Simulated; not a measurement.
**Na₂H₂CO₄ — electric field gradients**

The cell is a Materials Project structure (computed, not necessarily an observed phase), taken as it stands.

Space group Pca2_1 (No. 29); a = 10.7771, b = 5.2819, c = 6.4891 Å.

| site | Wyckoff | site symmetry | x | y | z |
| --- | --- | --- | --- | --- | --- |
| Na1 | 4a | 1 | 0.6932 | 0.8605 | 0.9998 |
| Na5 | 4a | 1 | 0.5012 | 0.3781 | 0.0644 |
| H9 | 4a | 1 | 0.4337 | 0.8374 | 0.1479 |
| H13 | 4a | 1 | 0.4094 | 0.8998 | 0.9178 |
| C | 4a | 1 | 0.7549 | 0.3980 | 0.7855 |
| O21 | 4a | 1 | 0.6375 | 0.4530 | 0.7988 |
| O25 | 4a | 1 | 0.8375 | 0.5754 | 0.7969 |
| O29 | 4a | 1 | 0.7888 | 0.1622 | 0.7606 |
| O33 | 4a | 1 | 0.4709 | 0.9317 | 0.0322 |

One atom of each set is listed.

All values are calculated (DFT, r2SCAN, plane waves and PAW, scalar-relativistic, 500 eV cutoff, Γ-centred 2×4×4 k-points, Fermi–Dirac smearing 0.02 eV), not measured.

V_zz is the principal component of the electric field gradient with the largest magnitude, η = (V_xx − V_yy)/V_zz and C_Q = eQV_zz/h. ν_Q = 3|C_Q|/[2I(2I − 1)].

²³Na: I = 3/2, Q = 104.0 mb; ²H: I = 1, Q = 2.858 mb; O-17: I = 5/2, Q = -25.58 mb. Q values from Pyykkö, Mol. Phys. 116, 1328 (2018).

Problem. What field gradients does the calculation give at each kind of site?

Solution. 

```tsv
site	atoms	first shell	C_Q (MHz)	η	ν_Q (MHz)
Na1	4	6 O at 2.33–2.59 Å	2.47	0.44	1.23
Na5	4	7 O at 2.30–2.95 Å	-2.14	0.87	1.07
H9	4	1 O at 0.99 Å; also 1 O at 1.97 Å	0.233	0.11	0.349
H13	4	1 O at 1.01 Å; also 1 O at 1.69 Å	0.173	0.14	0.260
O21	4	1 C at 1.30 Å, 2 Na at 2.30–2.31 Å; also 1 H at 1.97 Å, 1 Na at 2.59 Å	-7.59	0.84	1.14
O25	4	1 C at 1.29 Å; also 4 Na at 2.47–2.53 Å	7.74	0.95	1.16
O29	4	1 C at 1.31 Å; also 1 H at 1.69 Å, 3 Na at 2.33–2.84 Å	-7.71	0.86	1.16
O33	4	2 H at 0.99–1.01 Å, angle 102°; also 4 Na at 2.39–3.20 Å	7.97	0.84	1.20
```

At H9 and H13 V_zz points along its bond to O (within 3°) in each case.

C has no stable isotope with a ground-state quadrupole moment in the table, so these sites are left out.

The largest force is 0.7 eV/Å, so the atoms aren't at the calculated equilibrium and relaxing them would move these values. The lattice is static: at room temperature water may turn and average the couplings of its hydrogen. Where η is near 1 the sign of V_zz means little.

The run took 3.7 min of wall time (3.7 min of CPU time) and 1.5 GiB at its peak, on 1 thread of Arm Neoverse V1 (aarch64; 8 cores open to the job, memory cap 2.5 GiB, no GPU), a shared host with a load of 0.4 a core.
